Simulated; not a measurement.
Input and command of a calculation (plane waves; scalar-relativistic PAW potentials unless the input names others):

```yaml
crystal:
  lattice:
    - [1.2566514629, 0.7255280603, 4.1361784301]
    - [-1.2566514629, 0.7255280603, 4.1361784301]
    - [0.0, -1.4510561207, 4.1361784301]
  atoms:
    - { symbol: Xx, position: [0.0, 0.0, 0.0] }
    - { symbol: Ni, position: [0.5, 0.5, 0.5] }
basis:
  ecutwfc: 420
kpoints:
  mp_grid: { grid: [21, 21, 21] }
hamiltonian:
  xc: lda
scf:
  occupations: { method: gaussian, width: 0.1 }
  max_iter: 100
output:
  forces: true
  eigenvalues: true
  stress: true
```

```bash
dft run input.yaml --threads 1 --pin off --max-ram 2560MiB --backend cpu --events-out ev --progress --plain --runs-dir out
```

Problem. Will this input run?

Solution. The program refuses it, because of an unknown element (crystal.atoms[0].symbol: "Cu" → "Xx"). With the sound run's settings it is accepted.

Abridged log:
```
Error: YAML parse error: error: line 7 column 17: `Xx` is not an element symbol (H … Og, case-exact)
 --> <input>:7:17
  |
5 |     - [0.0, -1.4510561207, 4.1361784301]
6 |   atoms:
7 |     - { symbol: Xx, position: [0.0, 0.0, 0.0] }
  |                 ^ `Xx` is not an element symbol (H … Og, case-exact)
8 |     - { symbol: Ni, position: [0.5, 0.5, 0.5] }
9 | basis:
  |
```